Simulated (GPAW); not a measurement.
The system is TaRu.

```xyz
2
Lattice="3.0530 0.0000 0.0000 0.0000 3.0530 0.0000 0.0000 0.0000 3.3890" Properties=species:S:1:pos:R:3 pbc="T T T"
Ta    1.5265    1.5265    1.6945
Ru    0.0000    0.0000    0.0000
```

Base run:

```yaml
Program: GPAW 26.7.0
Functional: PBE
Potentials_or_basis: GPAW PAW data sets (gpaw-data 1.2.1)
Cutoff: 600 eV
Basis: pw
k_mesh: 9 × 9 × 8
Occupations: gaussian, width 0.05 eV
Spin: no spin polarisation
```

Its results: band gap on the k mesh none (metal or under the smearing width); pressure 3.3 GPa.

Question: The run is repeated on the same cell with these changes: functional from PBE to r2SCAN; occupations from gaussian, width 0.05 eV to fermi-dirac, width 0.05 eV. What comes out?

Answer: Band gap on the k mesh none (metal or under the smearing width); pressure 0.4 GPa.

Caveats: the PAW data sets were made with another functional, which shifts forces and pressure a little (some runs).

Of two timed runs behind this (inputs of 2 atoms), the shorter took 35 s of wall time and the longer 99 s, on one thread of Arm Neoverse V2. For example: PBE single point, 35 s. The hosts were shared with other jobs, which can slow a run.
